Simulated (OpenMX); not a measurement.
Here is an OpenMX 3.8.5 calculation.

CuO.dat

```
System.CurrrentDirectory             ./
System.Name                          CuO
DATA.PATH                            ./DFT_DATA13
level.of.stdout                      1
level.of.fileout                     0
Species.Number                       2
<Definition.of.Atomic.Species
  Cu  Cu6.0H-s2p2d1          Cu_PBE13H
  O   O6.0-s2p2              O_PBE13
Definition.of.Atomic.Species>

Atoms.Number                         2
Atoms.SpeciesAndCoordinates.Unit     FRAC
<Atoms.SpeciesAndCoordinates
    1  Cu    0.0294977200    0.0281008700    0.9080259900   9.500  9.500
    2  O     0.4872064316    0.4718991300    0.5919740100   3.000  3.000
Atoms.SpeciesAndCoordinates>

Atoms.UnitVectors.Unit               Ang
<Atoms.UnitVectors
     0.0000000000    2.1165600000    2.1165600000
     2.1165600000    0.0000000000    2.1165600000
     2.1165600000    2.1165600000    0.0000000000
Atoms.UnitVectors>

scf.XcType                           GGA-PBE
scf.SpinPolarization                 off
scf.ElectronicTemperature            580.226
scf.energycutoff                     700.0
scf.maxIter                          100
scf.EigenvalueSolver                 band
scf.Kgrid                            9 9 9
scf.Mixing.Type                      rmm-diisk
scf.Init.Mixing.Weight               0.05
scf.Min.Mixing.Weight                0.001
scf.Max.Mixing.Weight                0.3
scf.Mixing.History                   25
scf.Mixing.StartPulay                8
scf.criterion                        1.0e-8
MD.Type                              nomd
scf.fixed.grid                       0.000000000000 0.000000000000 0.000000000000
```

Potentials or basis: OpenMX 2013 PBE set, Cu6.0H-s2p2d1, O6.0-s2p2, grid cutoff 700 Ry.

Launch:

```console
$ openmx CuO.dat -nt 1 > CuO.std
```

**Question.** What does it give for the largest force?

**Answer.** 1.960 eV/Å.

**Question.** Predict the band gap on the k mesh.

**Answer.** None (metal or under the smearing width).

Forces on the atoms (eV/Å):
```
Cu   1.108  1.470 -0.647
O   -1.098 -1.497  0.630
```

Caveat: the basis of atomic orbitals isn't converged, which shifts pressures, moduli and gaps; an odd number of electrons without spin polarisation forces a metal; a magnetic or distorted state may lie lower; the run has no spin polarisation; semilocal functionals often make such compounds metallic where correlation or magnetic order opens a gap, which also shifts bond lengths.

Cost: a run of the PBE single point behind this (2 atoms in its input) needed 45 s on one thread of Arm Neoverse V2. The host was shared with other jobs, which can slow a run.
